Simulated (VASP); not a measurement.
Here is a VASP 6.6.1 calculation.

Contents of INCAR:

```
  ALGO = Normal
  EDIFF = 1E-7
  ENCUT = 520
  GGA = PS
  ISIF = 2
  ISMEAR = 0
  ISPIN = 2
  LASPH = True
  LCHARG = False
  LDAU = True
  LDAUJ = 0 0
  LDAUL = 2 -1
  LDAUPRINT = 1
  LDAUTYPE = 2
  LDAUU = 1.6 0
  LMAXMIX = 4
  LORBIT = 11
  LREAL = False
  LWAVE = False
  MAGMOM = 2 2 -2 -2 0 0 0 0 0 0
  NBANDS = 59
  NELM = 150
  PREC = Accurate
  SIGMA = 0.02
```

Contents of KPOINTS:

```
k-points
0
Gamma
  6 6 6
```

The input POSCAR:

```
V2O3
1.0
    2.4767209854      1.4299355276      4.6772091328
   -2.4767209854      1.4299355276      4.6772091328
    0.0000000000     -2.8598710552      4.6772091328
V O
4 6
Direct
    0.3487188948      0.3487188948      0.3487188948
    0.1512811052      0.1512811052      0.1512811052
    0.6512813107      0.6512813107      0.6512813107
    0.8487186893      0.8487186893      0.8487186893
    0.5587652732      0.9412347268      0.2500000000
    0.2500000000      0.5587652732      0.9412347268
    0.9412347268      0.2500000000      0.5587652732
    0.4412345640      0.0587654360      0.7500000000
    0.7500000000      0.4412345640      0.0587654360
    0.0587654360      0.7500000000      0.4412345640
```

Potentials or basis: VASP PAW PBE potentials, release 64 (V_sv, O).

Command:

```bash
$ cat potpaw_PBE.64/V_sv/POTCAR potpaw_PBE.64/O/POTCAR > POTCAR
$ mpirun -np 1 vasp_std > vasp.out
```

(1) What does it give for the largest force?

(2) Estimate the net moment.

## Answers

(1) 0.132 eV/Å.

(2) 0.00 μB per cell.

Caveat: the PAW data sets were made with another functional, which shifts forces and pressure a little.

Run time: the PBEsol+U single point behind this (10 atoms in its input) took 19 min (wall time) on one MPI rank of AMD EPYC 7R13. The host was shared, so the time is rough.
